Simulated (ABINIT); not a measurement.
# YSb (Fm-3m) in ABINIT: a series of runs, part 2 of 2

ABINIT 10.8.3 (patched build).

## Step 3: Positron lifetime, PBEsol

run.abi

```
# Datasets
ndtset 2

# Pseudopotentials
pp_dirpath "./"
pseudos "Sb.GGA_PBE-JTH.xml, Y.GGA_PBE-JTH.xml"

# Structure
acell 3*1.0 Angstrom
rprim
     0.0000000000     3.0950000000     3.0950000000
     3.0950000000     0.0000000000     3.0950000000
     3.0950000000     3.0950000000     0.0000000000
ntypat 2
znucl 51 39
natom 2
typat 1 2
xred
            0.0            0.0            0.0
            1/2            1/2            1/2

# Plane-wave basis
ecut 13.0
pawecutdg 26.0

# Exchange and correlation
ixc -116133

# SCF cycle
nstep 80

# Output
iomode 3
prteig 0
prtebands 0
prtwf 0

# Dataset 1: electrons
kptopt1 1
ngkpt1 6 6 6
nshiftk1 1
shiftk1 0.0 0.0 0.0
nband1 17
occopt1 3
tsmear1 0.00183747
tolvrs1 1.0e-10
prtden1 1

# Dataset 2: positron in the electrons' density
positron2 1
ixcpositron2 31
getden2 1
kptopt2 0
nkpt2 1
kpt2 0.0 0.0 0.0
nband2 1
occopt2 2
occ2 1.0
posocc2 1.0
toldfe2 1.0e-7
nline2 10
nnsclo2 2
optforces2 0
optstress2 0
prtden2 0
```

Potentials or basis: JTH PAW PBE v2.0.

Command:

```
abinit run.abi > log 2>&1
```

run.abo:

```text
.Version 10.8.3 of ABINIT
 DATASET    1 : space group Fm -3 m (#225); Bravais cF (face-center cubic)
================================================================================
 Values of the parameters that define the memory need for DATASET  1.
     intxc =       0    ionmov =       0      iscf =      17    lmnmax =      18
     lnmax =       6     mgfft =      30  mpssoang =       3    mqgrid =    3001
     natom =       2  nloc_mem =       2    nspden =       1   nspinor =       1
    nsppol =       1      nsym =      48    n1xccc =       1    ntypat =       2
    occopt =       3   xclevel =       2
       mpw =         911          nfft =       27000          nkpt =          16
 PAW method is used; the additional fine FFT grid is defined by:
   mgfftf=        40    nfftf =     64000
================================================================================
================================================================================

 DATASET    2 : space group Fm -3 m (#225); Bravais cF (face-center cubic)
================================================================================
 Values of the parameters that define the memory need for DATASET  2.
     intxc =       0    ionmov =       0      iscf =      17    lmnmax =      18
     lnmax =       6     mgfft =      30  mpssoang =       3    mqgrid =    3001
     natom =       2  nloc_mem =       2    nspden =       1   nspinor =       1
    nsppol =       1      nsym =      48    n1xccc =       1    ntypat =       2
    occopt =       2   xclevel =       2
       mpw =         447          nfft =       27000          nkpt =           1
 PAW method is used; the additional fine FFT grid is defined by:
   mgfftf=        40    nfftf =     64000
================================================================================
================================================================================

--------------------------------------------------------------------------------
------------- Echo of variables that govern the present computation ------------
--------------------------------------------------------------------------------
 -outvars: echo values of preprocessed input variables --------
            acell      1.8897261259E+00  1.8897261259E+00  1.8897261259E+00 Bohr
              amu      1.21753000E+02  8.89058500E+01
             ecut      1.30000000E+01 Hartree
           getden1          0
           getden2          1
              ixc     -116133
      ixcpositron1          1
      ixcpositron2         31
           jdtset        1    2
           kptopt1          1
           kptopt2          0
         kptrlatt        6    0    0      0    6    0      0    0    6
          kptrlen1     4.96278852E+01
          kptrlen2     3.00000000E+01
            natom           2
            nband1         17
            nband2          1
           ndtset           2
            ngfft          30      30      30
          ngfftdg          40      40      40
             nkpt1         16
             nkpt2          1
            nline1          4
            nline2         10
           nnsclo1          0
           nnsclo2          2
            nstep          80
             nsym          48
           ntypat           2
           occopt1          3
           occopt2          2
        optforces1          2
        optforces2          0
        optstress1          1
        optstress2          0
        pawecutdg      2.60000000E+01 Hartree
         positron1          0
         positron2          1
           prtden1          1
           prtden2          0
        prtebands           0
           prteig           0
            prtwf           0
            rprim      0.0000000000E+00  3.0950000000E+00  3.0950000000E+00
                       3.0950000000E+00  0.0000000000E+00  3.0950000000E+00
                       3.0950000000E+00  3.0950000000E+00  0.0000000000E+00
           shiftk1     0.00000000E+00  0.00000000E+00  0.00000000E+00
[... 323 lines left out ...]
- [  5.0000E-01,   5.0000E-01,   5.0000E-01,  Y]
cartesian_forces: null
force_length_stats: {min: null, max: null, mean: null, }
...

 Integrated electronic density in atomic spheres:
 ------------------------------------------------
 Atom  Sphere_radius  Integrated_density
    1        2.40089          0.03801369
    2        2.22007          0.02449491

--------------------------------------------------------------------------------
 Results for electron-positron annihilation:

 # Zero-positron density limit of Arponen and Pajanne fitted by Sterne & Kaiser
   + GGA corrections
   Ref.: P.A. Sterne and J.H. Kaiser, Phys. Rev. B 43, 13892 (1991)
         B. Barbiellini, M.J. Puska, T. Torsti and R.M. Nieminen, Phys. Rev. B 51, 7341 (1995)
 # Enhancement factor of Sterne & Kaiser
   Ref.: P.A. Sterne and J.H. Kaiser, Phys. Rev. B 43, 13892 (1991)

 Positron lifetime                         (ps)   =  2.26434088E+02
 Positron lifetime with IPM for core elec. (ps)   =  2.27139786E+02
 Annihilation rate                         (ns-1) =  4.41629619E+00
 Annihilation rate with IPM for core elec. (ns-1) =  4.40257524E+00

 Annihilation rate core/valence decomposition:
   Core    contribution to ann.rate          (ns-1) =  8.93773193E-02
   Valence contribution to ann.rate          (ns-1) =  4.32691887E+00
   Core    contribution to ann.rate with IPM (ns-1) =  7.13580497E-02
   Valence contribution to ann.rate with IPM (ns-1) =  4.33121719E+00

 Annihilation rate PAW decomposition:
   Plane-wave contribution to ann.rate          (ns-1) =  4.31243544E+00
   Plane-wave valence contribution to ann.rate  (ns-1) =  4.29301795E+00
   On-site core contribution to ann.rate        (ns-1) =  6.99598229E-02
   On-site valence contribution to ann.rate     (ns-1) =  3.39009199E-02
   Plane-wave contribution to ann.rate with IPM (ns-1) =  4.30564348E+00
   Plane-wave core contrb. to ann.rate with IPM (ns-1) =  8.83290491E-03

      (*) IPM=Independent particle Model

================================================================================

 ----iterations are completed or convergence reached----

 Mean square residual over all n,k,spin=   34.584E-22; max=  34.584E-22
 reduced coordinates (array xred) for    2 atoms
       0.000000000000      0.000000000000      0.000000000000
       0.500000000000      0.500000000000      0.500000000000
 rms dE/dt=  0.0000E+00; max dE/dt=  0.0000E+00; dE/dt below (all hartree)
    1       0.000000000000      0.000000000000      0.000000000000
    2       0.000000000000      0.000000000000      0.000000000000

 cartesian coordinates (angstrom) at end:
    1      0.00000000000000     0.00000000000000     0.00000000000000
    2      3.09500000000000     3.09500000000000     3.09500000000000
 length scales=  1.889726125908  1.889726125908  1.889726125908 bohr
              =  1.000000000000  1.000000000000  1.000000000000 angstroms
 Fermi (or HOMO) energy (hartree) =  -0.48313   Average Vxc (hartree)=  -0.29880
 Eigenvalues (hartree) for nkpt=   1  k points:
 kpt#   1, nband=  1, wtk=  1.00000, kpt=  0.0000  0.0000  0.0000 (reduced coord)
  -0.48313

--- !EnergyTerms
iteration_state     : {dtset: 2, }
comment             : Components of total free energy in Hartree
kinetic             :  8.39655274307800E-02
local_psp           : -8.50838852530822E-01
PAW spherical_terms :  3.01603669354146E-03
positronic          : -7.63857288406496E-01
electronic          : -1.21401885360504E+02
electron_positron_interaction:  2.80736574714067E-01
total_energy        : -1.21885006074197E+02
total_energy_eV     : -3.31665997787871E+03
...

--- !EnergyTermsDC
iteration_state     : {dtset: 2, }
comment             : '"Double-counting" decomposition of free energy'
band_energy         : -4.83126749145072E-01
PAW spherical_terms :  0.00000000000000E+00
electron_positron_dc: -2.80731200955516E-01
positronic          : -7.63857950100584E-01
electronic          : -1.21401885360504E+02
electron_positron_interaction:  2.80736574714067E-01
total_energy_dc     : -1.21885006735891E+02
total_energy_dc_eV  : -3.31665999588432E+03
...

== END DATASET(S) ==============================================================
================================================================================

 -outvars: echo values of variables after computation  --------
            acell      1.8897261259E+00  1.8897261259E+00  1.8897261259E+00 Bohr
           etotal1    -1.2140188536E+02
           etotal2    -1.2188500674E+02
            fcart1    -0.0000000000E+00 -0.0000000000E+00 -0.0000000000E+00
                      -0.0000000000E+00 -0.0000000000E+00 -0.0000000000E+00
            fcart2     9.9999999999E+99  9.9999999999E+99  9.9999999999E+99
                       9.9999999999E+99  9.9999999999E+99  9.9999999999E+99
            rprim      0.0000000000E+00  3.0950000000E+00  3.0950000000E+00
                       3.0950000000E+00  0.0000000000E+00  3.0950000000E+00
                       3.0950000000E+00  3.0950000000E+00  0.0000000000E+00
           strten1     1.0033101525E-04  1.0033101525E-04  1.0033101525E-04
                       0.0000000000E+00  0.0000000000E+00  0.0000000000E+00
           strten2     9.9999999999E+99  9.9999999999E+99  9.9999999999E+99
                       9.9999999999E+99  9.9999999999E+99  9.9999999999E+99
           xangst      0.0000000000E+00  0.0000000000E+00  0.0000000000E+00
                       3.0950000000E+00  3.0950000000E+00  3.0950000000E+00
             xred      0.0000000000E+00  0.0000000000E+00  0.0000000000E+00
                       5.0000000000E-01  5.0000000000E-01  5.0000000000E-01
 Calculation completed.
```

Results:

| Quantity | Value |
| --- | --- |
| Free energy | -3303.5136 eV |
| Band gap on the k mesh | none (metal or under the smearing width) |
| Positron lifetime, core in the independent-particle model | 227 ps |
| Positron lifetime | 226 ps |

Caveat: the PAW basis is incomplete for the positron.
